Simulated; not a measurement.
The system is TiPd.

```
Pd Ti
1.0
     3.18000    0.00000    0.00000
     0.00000    3.18000    0.00000
     0.00000    0.00000    3.18000
Pd Ti
1 1
Direct
  0.00000 0.00000 0.00000
  0.50000 0.50000 0.50000
```

A run of the program on this cell left the log below. Logs are shortened: lines on timing, memory, paths and dates and some standing lists are left out, and cuts for length are marked.

```text
Warning: RAYON_NUM_THREADS=1 ignored (pool sized by the plan → 1); use --threads N
LAPW: plane waves up to 8.154 Å⁻¹, error target 1.0e-3 eV per atom; small_component_spin mean_spin; Ti in spheres of 1.346 Å, 12 of its electrons in bands, Dirac shells []; Pd in spheres of 1.408 Å, 28 of its electrons in bands, Dirac shells [] (how accurate: hamiltonian.pseudopotentials.lapw.basis_error, Limitations)
Engine: dft, x86_64-unknown-linux-gnu
Pseudopotentials: kind: all_electron
Pseudopotential: Pd, LAPW, valence charge 28, lapw/all_electron/scalar/gaussian/Pd, Koelling and Harmon's equation, gaussian nucleus
Pseudopotential: Ti, LAPW, valence charge 12, lapw/all_electron/scalar/gaussian/Ti, Koelling and Harmon's equation, gaussian nucleus
Functional definition: PBE
  parameter kappa = 0.804
  parameter beta = 0.06672455060314922
  exchange = pbe_x(kappa = kappa, mu = beta*pi^2/3)
  correlation = pbe_c(beta = beta)
Crystal: 2 atoms, lattice volume = 32.157 Å³
Basis set: ecut = 253.33288163696764 eV, 305 PW (Γ), exchange–correlation at level 2
Bands: 24, of which v1, the nominal top of the filled ones, is band 20 counted from 1 (19 counted from 0)
Symmetry: 48 space group operations
Space group: Pm-3m (ITA 221), of the structure as read, at distance tolerance 3.2e-5 Å
k-points: 35 of 512
Non-local potential: Pd, projectors of the file, none
Non-local potential: Ti, projectors of the file, none
Initial density: superposition of atomic densities (chi_scale 0.1, normalization cell, long waves kept (reshape's long-wave potential 0.00 eV rms))
Initial wavefunctions: plane waves of lowest kinetic energy (no species holds an atomic orbital)
Functional: x = pbe(κ = 0.804, μ = 0.2195149727645171), c = pbe(β = 0.06672455060314922)
iter 1 solved again at ethr=4.66e-2 eV; its pass at ethr=1.00e-1 eV (dr2=1.86e1 eV) is discarded
SCF iter   1: F=—  HF=-160545.665095 eV  |F-HF|=—  |Δ(HF+E_count)|=         —  Δρ=1.79e-1  dr2=1.86e1  ethr=4.66e-2  ⟨swp⟩=2.0  Hψ=5474  notcnv=0
preconditioner: auto → Resta (q_TF=auto, 2.829 Å⁻¹)  ε∞=43.5  [insulator: Δε(μ)=0.035 eV  Ē_g=3.758 eV  σ=0.011 eV  W_gap=0.74  n_scr=18 (ndim 8)  ℏωp=24.5 eV  f_vac=0.000  D(μ)=8.37/eV (n_scr^D=178)  ε∞_Penn≈43.5]
SCF iter   2: F=—  HF=-160563.561649 eV  |F-HF|=—  |Δ(HF+E_count)|=    1.79e1  Δρ=1.54e-1  dr2=1.37e1  ethr=4.66e-2  ⟨swp⟩=3.0  Hψ=2574  notcnv=0
SCF iter   3: F=—  HF=-160545.665256 eV  |F-HF|=—  |Δ(HF+E_count)|=    1.79e1  Δρ=9.61e-2  dr2=5.46e0  ethr=3.43e-2  ⟨swp⟩=2.1  Hψ=2491  notcnv=0
iter 4 solved again at ethr=2.63e-4 eV; its pass at ethr=1.36e-2 eV (dr2=1.05e-1 eV) is discarded
SCF iter   4: F=—  HF=-160541.103229 eV  |F-HF|=—  |Δ(HF+E_count)|=    4.56e0  Δρ=1.36e-2  dr2=1.05e-1  ethr=2.63e-4  ⟨swp⟩=2.1  Hψ=4374  notcnv=0
SCF iter   5: F=—  HF=-160540.937638 eV  |F-HF|=—  |Δ(HF+E_count)|=   1.66e-1  Δρ=7.12e-3  dr2=2.08e-2  ethr=2.63e-4  ⟨swp⟩=3.0  Hψ=2747  notcnv=0
SCF iter   6: F=—  HF=-160540.932282 eV  |F-HF|=—  |Δ(HF+E_count)|=   5.36e-3  Δρ=2.34e-3  dr2=2.84e-3  ethr=5.20e-5  ⟨swp⟩=2.0  Hψ=2658  notcnv=0
SCF iter   7: F=—  HF=-160540.932183 eV  |F-HF|=—  |Δ(HF+E_count)|=   9.90e-5  Δρ=2.04e-3  dr2=2.44e-3  ethr=7.09e-6  ⟨swp⟩=2.0  Hψ=2523  notcnv=0
SCF iter   8: F=—  HF=-160540.931591 eV  |F-HF|=—  |Δ(HF+E_count)|=   5.93e-4  Δρ=3.28e-4  dr2=5.82e-5  ethr=6.09e-6  ⟨swp⟩=2.0  Hψ=2598  notcnv=0
SCF iter   9: F=—  HF=-160540.931662 eV  |F-HF|=—  |Δ(HF+E_count)|=   7.17e-5  Δρ=6.09e-4  dr2=2.30e-4  ethr=1.46e-7  ⟨swp⟩=2.1  Hψ=2525  notcnv=0
SCF iter  10: F=—  HF=-160540.931605 eV  |F-HF|=—  |Δ(HF+E_count)|=   5.73e-5  Δρ=3.19e-4  dr2=6.42e-5  ethr=1.46e-7  ⟨swp⟩=2.0  Hψ=2522  notcnv=0
SCF iter  11: F=—  HF=-160540.931585 eV  |F-HF|=—  |Δ(HF+E_count)|=   2.02e-5  Δρ=4.21e-5  dr2=9.24e-7  ethr=1.46e-7  ⟨swp⟩=2.0  Hψ=2523  notcnv=0
SCF iter  12: F=-160540.931585 eV  HF=-160540.931585 eV  |F-HF|=8.21e-9  |Δ(HF+E_count)|=   4.10e-7  Δρ=5.13e-6  dr2=5.68e-9  ethr=2.31e-9  ⟨swp⟩=2.1  Hψ=2524  notcnv=0
SCF 1 converged in 12 iterations: F = -160540.931585 eV  dr2 = 5.68e-9
SCF converged after 12 iterations
Free energy (F): -160540.931585 eV
Harris-Foulkes:  -160540.931585 eV  (|F-HF|=8.21e-9)
Internal energy: -160540.931122 eV  (E = F + TS)
E sigma→0 (E₀):  -160540.931353 eV
Entropy (-TS):   -0.000462 eV (-0.231 meV/atom)
Fermi energy:    17.877701 eV
--- Per-component energies (eV) ---
  E_band       = -3374.607213
  E_kinetic    = 166755.057517
  E_xc         = -5070.193268
  E_electrostatic = -322225.795372  (all electrons and nuclei)
  E_smearing   = -0.000462  (= −TS)
  E_closure    = 0.000000  (closes the sum)
  E_atoms      = -160529.583135  (free atoms, spherical and without spin; not in F)
  Σ components = -160540.931585   (vs F -160540.931585, Δ=0.00e0)
  Basis errors (estimates in eV, not in F): energy 2.2e-4 per atom: plane waves 1.7e-4 (8.7e-5 summed), levels above the bands 0.0e0, relativity 3.8e-8, radial functions 4.7e-5, core shells 2.0e-7; eigenvalues (radial functions only) 1.9e-6; not estimated: angular momenta, meshes, grids; target (lapw.basis_error) 1.0e-3; muffin-tin radii Ti 1.346 Å, Pd 1.408 Å
--- Forces (eV/Å), atoms counted from 1 ---
  atom   1  Pd    -0.00000000     0.00000000     0.00000000
  atom   2  Ti    -0.00000000     0.00000000     0.00000000
  max |Σ_I F_I| component: 7.63e-30 eV/Å
--- Stress (GPa, compression-positive) ---
       -0.440229      -0.000000       0.000000
       -0.000000      -0.440229       0.000000
        0.000000       0.000000      -0.440229
  P = ⅓ Tr σ = -0.4402 GPa (-4.402 kbar)
--- Band table (eV; the first three rows and the last of 35) ---
  k-point 0: bands = ["-307.4589", "-307.4589", "-307.4589", "-307.4478", "-307.4478", "-67.1499", "-39.6095", "-32.8466", "-32.8466", "-32.8466", "-15.7683", "-15.7683", "-15.7683", "10.6583", "12.8586", "12.8586", "14.9445", "14.9445", "14.9445", "18.3757", "18.3757", "20.0221", "20.0221", "20.0221"]
  k-point 1: bands = ["-307.4589", "-307.4589", "-307.4589", "-307.4478", "-307.4478", "-67.1496", "-39.6079", "-32.8522", "-32.8460", "-32.8460", "-15.7919", "-15.7672", "-15.7672", "10.9376", "12.9615", "13.0180", "14.8975", "14.8975", "14.9958", "18.2128", "18.4307", "19.6769", "19.6769", "19.9400"]
  k-point 2: bands = ["-307.4589", "-307.4589", "-307.4589", "-307.4478", "-307.4478", "-67.1488", "-39.6039", "-32.8659", "-32.8445", "-32.8445", "-15.8486", "-15.7645", "-15.7645", "11.7081", "13.2385", "13.4397", "14.7880", "14.7880", "15.1265", "17.7911", "18.4662", "19.0120", "19.0120", "19.7353"]
  k-point 34: bands = ["-307.4589", "-307.4589", "-307.4589", "-307.4478", "-307.4478", "-67.1431", "-39.5694", "-32.8814", "-32.8814", "-32.8814", "-15.8942", "-15.8942", "-15.8942", "13.6009", "13.6009", "13.6009", "16.0627", "16.0627", "16.2650", "16.2650", "16.2650", "20.2263", "20.2263", "24.7338"]
```

Task: What input gives this log?

Result: Single point with PBE, no spin polarisation. The files as run (others can give the same):

input.yaml
```yaml
crystal:
  lattice:
    - [3.18, 0.0, 0.0]
    - [0.0, 3.18, 0.0]
    - [0.0, 0.0, 3.18]
  atoms:
    - { symbol: Pd, position: [0.0, 0.0, 0.0] }
    - { symbol: Ti, position: [0.5, 0.5, 0.5] }
kpoints:
  mp_grid: { grid: [8, 8, 8] }
scf:
  occupations: { method: gaussian, width: 0.011 }
hamiltonian:
  xc: pbe
  pseudopotentials: { kind: all_electron, lapw: { basis_error: 0.001 } }
output:
  forces: true
  stress: true
  eigenvalues: true
```

Potentials or basis: all-electron LAPW, scalar-relativistic.
Command:
```console
$ dft run input.yaml --threads 1 --pin off --max-ram 3072MiB --backend cpu --events-out ev --progress --plain --runs-dir out
```

Timing: the PBE single point behind this (2 atoms in its input) took 23 s of wall time on one thread of Intel Xeon at 2.5 GHz (Skylake/Cascade Lake), with a peak memory of 0.33 GiB. The host was shared, and the program was a development build.
